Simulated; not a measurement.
**A run on Al₃Cu₂ that went wrong**

Someone meant to compute Al₃Cu₂ with PBEsol, plane waves and PAW and wrote this input.

```yaml
crystal:
  lattice:
    - [7.7326709906, 0.0, 0.0]
    - [-3.8663354953, 6.696689517, 0.0]
    - [0.0, 0.0, 9.4349881042]
  atoms:
    - { symbol: Al, position: [0.0, 0.0, 0.0] }
    - { symbol: Al, position: [0.3333333333, 0.6666666667, 0.34992535] }
    - { symbol: Al, position: [0.6666666667, 0.3333333333, 0.65007465] }
    - { symbol: Cu, position: [0.3333333333, 0.6666666667, 0.83951213] }
    - { symbol: Cu, position: [0.6666666667, 0.3333333333, 0.16048787] }
basis:
  ecutwfc: 420
kpoints:
  mp_grid: { grid: [3, 3, 2] }
hamiltonian:
  xc: pbesol
scf:
  occupations: { method: gaussian, width: 0.1 }
  max_iter: 86
output:
  forces: true
  stress: true
  eigenvalues: true
```

Command:

```bash
dft run input.yaml --threads 1 --pin off --max-ram 2560MiB --backend cpu --events-out ev --progress --plain --runs-dir out
```

From the log (HF is the Harris–Foulkes energy, dr2 the density residual in eV):

```text
Pseudopotential: Al, paw, valence charge 3, recommended cutoff 420 eV (normal)
Pseudopotential: Cu, paw, valence charge 19, recommended cutoff 420 eV (normal)
Crystal: 5 atoms, lattice volume = 488.575 Å³
Basis set: ecut = 420 eV, 9565 PW (Γ), exchange–correlation on 108×108×128 points (8 copies of the dense FFT grid, shifted against one another)
Bands: 29, of which v1, the nominal top of the filled ones, is band 24 counted from 1 (23 counted from 0)
Symmetry: 12 space group operations
Space group: P-3m1 (ITA 164), of the structure as read, at distance tolerance 7.9e-5 Å
k-points: 6 of 18
PAW frozen core: Al, regenerated for the run's functional, and the local potential with it (the file was generated under x = pbe(κ = 0.804, μ = 0.2195), c = pbe(β = 0.0667))
PAW frozen core: Cu, regenerated for the run's functional, and the local potential with it (the file was generated under x = pbe(κ = 0.804, μ = 0.2195), c = pbe(β = 0.0667))
Initial density: superposition of atomic densities, corrected by the library's trained network
SCF iter   1: HF=-14735.413100 eV  Δρ=5.70e-3  dr2=9.33e-1
SCF iter   2: HF=-14735.132793 eV  Δρ=8.93e-3  dr2=5.71e-1
SCF iter   3: HF=-14735.209006 eV  Δρ=8.19e-3  dr2=2.43e-1
SCF iter   4: HF=-14735.189082 eV  Δρ=2.03e-3  dr2=3.14e-2
   ...
SCF iter   8: HF=-14735.189873 eV  Δρ=3.79e-5  dr2=2.25e-5
SCF iter   9: HF=-14735.189913 eV  Δρ=1.30e-5  dr2=2.04e-6
SCF iter  10: F=-14735.189914 eV  HF=-14735.189914 eV  Δρ=1.65e-6  dr2=5.20e-8
SCF 1 converged in 10 iterations: F = -14735.189914 eV  dr2 = 5.20e-8
SCF converged after 10 iterations
Free energy (F): -14735.189914 eV
E sigma→0 (E₀):  -14735.163765 eV
Entropy (-TS):   -0.052297 eV (-10.459 meV/atom)
Fermi energy:    -1.174290 eV
--- Forces (eV/Å), atoms counted from 1 ---
  atom   1  Al     0.00000000    -0.00000000     0.00000000
  atom   2  Al     0.00000000    -0.00000000    -0.07184433
  atom   3  Al     0.00000000     0.00000000     0.07184433
  atom   4  Cu    -0.00000000    -0.00000000    -0.12660194
  atom   5  Cu     0.00000000     0.00000000     0.12660194
--- Stress (GPa, compression-positive) ---
       -1.702487       0.000000      -0.000000
        0.000000      -1.702487      -0.000000
       -0.000000      -0.000000      -1.769240
  P = ⅓ Tr σ = -1.7247 GPa (-17.247 kbar)
```

Task: The run finished without an error. What is wrong all the same?

Result: The fault is lattice vectors in bohr read as angstrom. Every length is 1.89 times too long, so the atoms are nearly free. The cure is the vectors in angstrom.

The change to the input (which also takes the mesh and iteration limit of the reference run):

```diff
 crystal:
   lattice:
-    - [7.7326709906, 0.0, 0.0]
-    - [-3.8663354953, 6.696689517, 0.0]
-    - [0.0, 0.0, 9.4349881042]
+    - [4.0919516368, 0.0, 0.0]
+    - [-2.0459758184, 3.5437340685, 0.0]
+    - [0.0, 0.0, 4.9927787]
 kpoints:
-  mp_grid: { grid: [3, 3, 2] }
+  mp_grid: { grid: [12, 12, 8] }
 scf:
-  max_iter: 86
```

Result of the mended run: a pressure of 0.13 GPa, a largest force of 0.062 eV/Å. The faulty run's energy lay 3.37 eV per atom higher.

The mended run took 44 s on 1 thread of AMD EPYC (Zen 3), with other jobs on the host, peak memory 0.49 GiB.